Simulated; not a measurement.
# SnO2 (P4_2/mnm): Hf in place of Sn, part 2 of 2

What happens around Hf in place of Sn in SnO2 (P4_2/mnm)? The defect sits in a supercell of 24 host atoms, whose cell is held.

DFT PBEsol, scalar-relativistic, plane waves, PAW.

### 5 The log goes on: Hf_Sn, charge +0, atoms relaxed at the host's cell

The log, continued:

```text
  k-point 0: bands = ["-50.7645", "-19.6991", "-19.6222", "-19.5670", "-11.3929", "-11.1756", "-11.1232", "-10.9782", "-10.9409", "-10.9362", "-10.8744", "-10.8742", "-10.8498", "-10.8293", "-10.7231", "-10.6947", "-10.5911", "-10.4474", "-10.4363", "-10.4056", "-10.3571", "-10.3456", "-10.3448", "-10.3136", "-10.3099", "-10.3044", "-10.2865", "-10.2714", "-10.2652", "-10.2610", "-10.2605", "-10.2582", "-10.2578", "-10.2555", "-10.2545", "-10.2392", "-10.2316", "-10.2107", "-10.2037", "-9.1385", "-7.9833", "-7.4871", "-7.4654", "-7.4056", "-7.3105", "-7.2783", "-7.2176", "-7.1328", "-6.9199", "-6.7645", "-6.5273", "-6.5221", "-6.1789", "-5.7990", "-5.7892", "-0.6316", "-0.6234", "-0.6038", "-0.5838", "-0.5771", "-0.5753", "-0.5580", "1.4527", "2.3850", "2.4118", "2.4712", "2.6819", "2.9871", "4.3450", "5.1442", "5.1468", "5.4381", "5.4785", "5.5472", "5.5767", "5.6405", "5.6919", "5.7883", "6.0739", "6.1011", "6.2155", "6.2608", "6.3085", "6.5474", "6.6238", "6.6917", "6.8589", "6.9354", "7.1796", "7.3145", "7.3613", "7.7480", "7.7512", "7.9208", "8.0415", "8.0824", "8.1743", "8.3060", "8.3815", "8.4797", "8.5636", "8.6830", "8.7012", "8.7120", "8.7155", "8.7291", "8.7425", "8.8366", "8.8996", "9.5635", "10.9761", "13.7593", "14.2543", "14.4039", "14.6635", "14.9799", "15.3080", "15.5064", "15.5298", "15.6537", "16.2099", "16.4036", "17.6354", "18.1581", "18.1684", "18.2227", "18.6021", "19.0886", "19.1913", "19.8258", "19.8398", "19.8422", "19.9233", "19.9363"]
  k-point 1: bands = ["-50.7645", "-19.6991", "-19.6222", "-19.5670", "-11.2909", "-11.1477", "-11.1464", "-11.1255", "-11.0989", "-11.0231", "-10.9259", "-10.8781", "-10.7629", "-10.6600", "-10.6529", "-10.5824", "-10.5563", "-10.5029", "-10.4286", "-10.4222", "-10.3986", "-10.3690", "-10.3119", "-10.3064", "-10.3006", "-10.2908", "-10.2840", "-10.2800", "-10.2792", "-10.2708", "-10.2655", "-10.2589", "-10.2519", "-10.2443", "-10.2397", "-10.2332", "-10.2299", "-10.2279", "-10.2110", "-8.9654", "-8.4081", "-7.8254", "-7.4423", "-7.4064", "-7.3195", "-7.1967", "-7.1229", "-6.9948", "-6.9115", "-6.6069", "-6.4978", "-6.2505", "-6.1596", "-5.9118", "-5.8790", "-0.6314", "-0.6236", "-0.6038", "-0.5838", "-0.5770", "-0.5714", "-0.5577", "1.4146", "1.6091", "1.8389", "2.5646", "3.4362", "3.8373", "4.5472", "4.6969", "4.8739", "5.3264", "5.5825", "5.6581", "5.7338", "5.7822", "5.8116", "5.9269", "5.9950", "6.0866", "6.3839", "6.4006", "6.5119", "6.6382", "6.6883", "6.7084", "6.8681", "7.0612", "7.0954", "7.1018", "7.1310", "7.2294", "7.3376", "7.8675", "7.9279", "8.0211", "8.1376", "8.3404", "8.4180", "8.5093", "8.5744", "8.6612", "8.6740", "8.7081", "8.7321", "8.7589", "8.7888", "8.8002", "8.9034", "9.3388", "12.2880", "13.2956", "13.9274", "14.1022", "14.4032", "15.0309", "15.3706", "15.5138", "15.6849", "16.2936", "16.6011", "16.7519", "17.0282", "17.6737", "18.0077", "18.0173", "18.4350", "18.6422", "18.8642", "18.9624", "19.4962", "19.9512", "20.1550", "20.2175"]
  k-point 2: bands = ["-50.7645", "-19.6988", "-19.6226", "-19.5670", "-11.3026", "-11.2781", "-11.1392", "-11.1244", "-11.0559", "-11.0312", "-10.9133", "-10.8267", "-10.7615", "-10.6647", "-10.6065", "-10.5547", "-10.5083", "-10.5005", "-10.4368", "-10.4055", "-10.3912", "-10.3676", "-10.3143", "-10.3110", "-10.3014", "-10.2881", "-10.2865", "-10.2779", "-10.2778", "-10.2643", "-10.2615", "-10.2543", "-10.2491", "-10.2491", "-10.2447", "-10.2324", "-10.2312", "-10.2286", "-10.2126", "-8.9145", "-8.2263", "-8.0454", "-7.7545", "-7.6910", "-7.2960", "-7.2472", "-7.2341", "-6.9795", "-6.9718", "-6.5070", "-6.2879", "-6.2146", "-5.9305", "-5.8794", "-5.7592", "-0.6314", "-0.6222", "-0.6039", "-0.5839", "-0.5767", "-0.5719", "-0.5579", "1.7666", "2.0509", "2.4473", "2.6034", "2.9029", "3.3242", "4.1523", "4.5323", "4.8585", "4.9980", "5.0215", "5.1064", "5.2919", "5.6530", "5.6682", "5.7416", "5.8903", "6.0574", "6.2293", "6.3618", "6.4597", "6.6118", "6.6388", "6.7145", "6.9817", "7.2436", "7.5542", "7.6523", "7.7545", "7.8131", "7.9122", "8.0460", "8.0935", "8.1336", "8.2568", "8.2954", "8.3338", "8.3975", "8.4461", "8.4830", "8.5248", "8.5674", "8.6797", "8.6991", "8.8342", "8.9008", "9.0243", "9.3180", "12.2698", "13.6540", "14.3133", "14.5491", "14.7989", "15.0281", "15.4036", "15.4611", "15.6634", "15.8057", "16.3172", "16.5866", "17.4345", "17.5427", "17.7747", "17.9770", "18.4927", "18.6549", "18.7227", "19.1820", "19.5821", "19.5942", "19.7589", "20.1009"]
  k-point 7: bands = ["-50.7645", "-19.6988", "-19.6226", "-19.5674", "-11.3226", "-11.2814", "-11.2387", "-11.1169", "-11.0950", "-10.9809", "-10.9376", "-10.8156", "-10.6501", "-10.6475", "-10.5677", "-10.5599", "-10.4971", "-10.4487", "-10.4310", "-10.4246", "-10.3580", "-10.3523", "-10.3486", "-10.3184", "-10.3138", "-10.2930", "-10.2829", "-10.2775", "-10.2673", "-10.2626", "-10.2593", "-10.2551", "-10.2513", "-10.2513", "-10.2487", "-10.2460", "-10.2341", "-10.2063", "-10.2012", "-8.7928", "-8.0470", "-7.9849", "-7.9132", "-7.9100", "-7.7663", "-7.6224", "-7.3199", "-6.8222", "-6.5868", "-6.4891", "-6.1435", "-6.0377", "-5.9621", "-5.9051", "-5.7333", "-0.6301", "-0.6225", "-0.6061", "-0.5839", "-0.5793", "-0.5757", "-0.5710", "2.1658", "2.4759", "2.6505", "2.8733", "2.9058", "2.9067", "4.0168", "4.4344", "4.4465", "4.6250", "4.7754", "4.9293", "5.1322", "5.4222", "5.4684", "5.6990", "5.8316", "6.1353", "6.1520", "6.3132", "6.3371", "6.7555", "6.9384", "7.1561", "7.2408", "7.4581", "7.4678", "7.6368", "7.8136", "7.9225", "7.9361", "7.9601", "8.1640", "8.2348", "8.2403", "8.2675", "8.2676", "8.3309", "8.3569", "8.3848", "8.5751", "8.5795", "8.7498", "8.8027", "8.8118", "8.8550", "8.8684", "9.1317", "12.7238", "13.9763", "14.3533", "14.6746", "14.7709", "14.9568", "15.1561", "15.2852", "15.7078", "16.1428", "16.2328", "16.7350", "17.7061", "17.7585", "17.8320", "17.9162", "18.1084", "18.5020", "18.9907", "19.0153", "19.2864", "19.6026", "19.8587", "20.0488"]
--- Relaxed structure (3 steps of the walk, 3 accepted, 0 SCFs on fresh bases) ---
  F+E_penalty+E_count = -66225.64931201 eV   max|allowed force component| = 2.711e-2 eV/Å
  atoms:
    - { symbol: Hf, position: [0.6250000000000001, 0.125, 0.25] }
    - { symbol: Sn, position: [0.8754955613895639, 0.3754955613895638, 0.7509911227791276] }
    - { symbol: Sn, position: [0.125, 0.6250000000000001, 0.25] }
    - { symbol: Sn, position: [0.37450443861043625, 0.8745044386104364, 0.7490088772208725] }
    - { symbol: Sn, position: [0.4991088607531999, 0.4991088607531999, -0.0017822784936004725] }
    - { symbol: Sn, position: [0.7508911392468003, 0.7508911392468003, 0.5017822784936005] }
    - { symbol: Sn, position: [0.0005634164390327265, 0.0005634164390327265, 0.001126832878065453] }
    - { symbol: Sn, position: [0.2494365835609673, 0.2494365835609673, 0.4988731671219346] }
    - { symbol: O, position: [0.9313803391875555, 0.125, 0.25] }
    - { symbol: O, position: [0.17983167970454664, 0.3741706362759087, 0.7483412725518174] }
    - { symbol: O, position: [0.4317432277323667, 0.6250000000000001, 0.25] }
    - { symbol: O, position: [0.6814904071527295, 0.8758293637240915, 0.7516587274481826] }
    - { symbol: O, position: [0.3186196608124445, 0.125, 0.25] }
    - { symbol: O, position: [0.5685095928472708, 0.37417063627590863, 0.7483412725518174] }
    - { symbol: O, position: [0.8182567722676334, 0.625, 0.25] }
    - { symbol: O, position: [0.07016832029545328, 0.8758293637240915, 0.7516587274481826] }
    - { symbol: O, position: [0.49944675590104076, 0.19409541993136048, -0.0011064881979184983] }
    - { symbol: O, position: [0.7505532440989593, 0.4452019081292789, 0.5011064881979185] }
    - { symbol: O, position: [0.0003843906270650354, 0.694255895899435, 0.0007687812541300708] }
    - { symbol: O, position: [0.24961560937293498, 0.943487114645305, 0.49923121874586995] }
    - { symbol: O, position: [0.499446755901041, 0.8047980918707212, -0.0011064881979184983] }
    - { symbol: O, position: [0.7505532440989593, 0.05590458006863952, 0.5011064881979185] }
    - { symbol: O, position: [0.0003843906270650355, 0.3065128853546952, 0.000768781254130071] }
    - { symbol: O, position: [0.24961560937293498, 0.5557441041005651, 0.49923121874586995] }
```

It took 11 s on 8 threads of Arm Neoverse V2, shared host; peak memory 1.7 GiB.

Step by step:

```tsv
step	energy from step 1 (eV/cell)	largest force component (eV/Å)
1	0.0000	0.2119
2	-0.0098	0.0745
3	-0.0105	0.0271
```

Step 1 is the start.

The largest move, 0.01 Å, is shared by several atoms, Sn6 among them.

Result: free energy -66225.649 eV, gap on the mesh 1.41 eV.

Density in a lattice plane of the grid's cell (edges 6.74 and 6.74 Å, at 0.250 of the third edge), which holds Hf and Sn and O.

Values in e/Å³, 12 rows by 12 columns:
```
 0.06  0.05  0.05  0.06  0.06  0.05  0.05  0.09  0.09  0.05  0.05  0.06
 0.06  0.11  0.11  0.06  0.05  0.06  0.06  0.05  0.05  0.06  0.06  0.05
 0.21  0.80  0.81  0.23  0.27  0.63  0.40  0.12  0.12  0.39  0.64  0.27
 0.79  7.65  7.61  0.91  1.26  5.59  2.46  0.31  0.31  2.53  5.55  1.23
 0.82  7.92  7.65  0.90  1.30  5.73  2.46  0.31  0.32  2.62  5.66  1.22
 0.21  0.73  0.70  0.21  0.26  0.58  0.36  0.11  0.12  0.37  0.57  0.25
 0.06  0.11  0.11  0.06  0.05  0.06  0.06  0.05  0.05  0.06  0.06  0.05
 0.06  0.05  0.05  0.06  0.06  0.05  0.05  0.09  0.09  0.05  0.05  0.06
 0.39  0.12  0.12  0.38  0.63  0.28  0.22  1.47  1.50  0.25  0.27  0.63
 2.48  0.32  0.32  2.54  5.54  1.28  1.37 17.14 17.02  1.65  1.31  5.59
 2.47  0.32  0.33  2.64  5.65  1.27  1.43 17.70 17.14  1.62  1.36  5.72
 0.36  0.12  0.12  0.37  0.57  0.26  0.21  1.29  1.22  0.22  0.26  0.58
```
Columns run along the first of these edges and rows up along the second, over one cell in 12 and 12 even steps from the bottom left corner. Atoms in the plane (fractional): Hf at (0.62, 0.12), Sn at (0.12, 0.62), O at (0.93, 0.12), O at (0.43, 0.62), O at (0.32, 0.12), O at (0.82, 0.62).

ELF in the same plane.

Ten even steps from ' ' (0.00) to '@' (0.84):
```
::          ::====--::                  ::====--
                                                
                                                
  ..........    ..--====::..        ::====--..  
..::::::::::..::++%%@@%%##==..  ..==##@@@@%%++::
::::..  ..::::--%%@@@@@@@@**::  ::##@@@@@@@@%%--
::..      ..::==@@%%++**@@##--..--%%%%**++%%@@==
::..      ..::==@@%%++**@@##--..--%%%%****%%@@==
::::..  ..::::--%%@@@@@@@@**::  ::##@@@@@@@@%%--
..::::::::::..::++%%@@@@##==..  ..==##@@@@%%++::
  ..........    ..--====::..      ..::====--..  
                                                
                                                
::          ::======::                  ::======
##==..  ..==##%%@@%%**::  ::==++==::....**%%@@%%
@@##::..::##@@@@@@@@%%--::##@@@@@@##::::%%@@@@@@
@@%%--..--%%%%**++@@@@--==@@@@@@@@@@==--@@@@++**
@@%%--..--%%%%****@@@@--==@@@@@@@@@@==--@@@@++**
@@##::..::##@@@@@@@@%%--::##@@@@@@##::::%%@@@@@@
##==..  ..==##%%@@%%**..  ::==++==::  ..**%%@@%%
```
Columns run along the first of these edges and rows up along the second, over one cell in 24 and 20 even steps from the bottom left corner. Atoms in the plane (fractional): Hf at (0.62, 0.12), Sn at (0.12, 0.62), O at (0.93, 0.12), O at (0.43, 0.62), O at (0.32, 0.12), O at (0.82, 0.62).

Both are smooth fields of the valence electrons: close to the nuclei they are not physical.

Outside the cores ELF peaks at 0.86 beside O, off the lines to its neighbours, 0.6 Å from O; 0.85 in the shell around O, 0.6 Å from O.

### 6 How the shell moved

| state | neighbours of the first change (round the atom where it ends) | largest move from the ideal sites (Å) | cell moment (μB) | gap on the mesh (eV) |
| --- | --- | --- | --- | --- |
| ideal sites | 2 O at 2.06, 4 O at 2.07 Å |  | 0.00 |  |
| charge 0 | 2 O at 2.07, 4 O at 2.08 Å | 0.01 | 0.00 | 1.41 |

### 7 What came out

This closing draws on all 2 parts.

| quantity | value |
| --- | --- |
| formation energy, neutral | -5.14 eV |
| largest move, neutral | 0.01 Å |

What this shows: With atoms taken from and given to the elements' standard states, the neutral defect gains 5.14 eV; that is one limit of the chemical potentials, and it holds no correction for gases. A gain means that this limit lies outside the range in which the host is stable, or that the atom binds strongly. In the neutral cell the nearest neighbours hardly move on average. A cell of 24 atoms is small: the defect feels its images, and no test of size was made. Spin–orbit coupling is left out.
